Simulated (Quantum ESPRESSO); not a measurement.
Crystal: SrFeO3.

```
Sr Fe O
1.0
     3.82881    0.00000    0.00000
     0.00000    3.82881    0.00000
     0.00000    0.00000    3.82881
Sr Fe O
1 1 3
Direct
  0.00000 0.00000 0.00000
  0.50000 0.50000 0.50000
  0.50000 0.50000 0.00000
  0.50000 0.00000 0.50000
  0.00000 0.50000 0.50000
```

The cell is a database's computed one.

Base run:

- Program: Quantum ESPRESSO 7.5
- Functional: PBEsol
- Potentials or basis: GBRV 1.5 PBEsol
- Cutoff: 762 eV
- Density cutoff: 6095 eV
- k mesh: 5 × 5 × 5
- Occupations: fermi-dirac, width 0.05 eV
- Spin: collinear spin, ferromagnetic start
- Starting moments: [0.0, 3.0, 0.0, 0.0, 0.0] μB
- Hubbard terms: Fe d U = 6 eV

Its results: band gap on the k mesh none (metal or under the smearing width); pressure 4.5 GPa; net moment 4.06 μB per cell; site moments Sr +0.01; Fe +3.58; O +0.03 μB.

The run is repeated on the same cell with these changes: hubbard terms from Fe d U = 6 eV to Fe d U = 4 eV. What comes out?

Band gap on the k mesh none (metal or under the smearing width); pressure 1.6 GPa; net moment 4.00 μB per cell; site moments Sr +0.01; Fe +3.39; O +0.08 μB.

Caveats: a cell with one magnetic atom can't hold antiferromagnetic order, which such compounds often take.

Not every run made on this cell is shown here.

Time and hardware: of two timed runs behind this (PBEsol+U single point; inputs of 5 atoms), the shorter took 74 s of wall time and the longer 99 s, on 2 MPI ranks of AMD EPYC (Zen 3). The hosts were shared, so the times are rough.
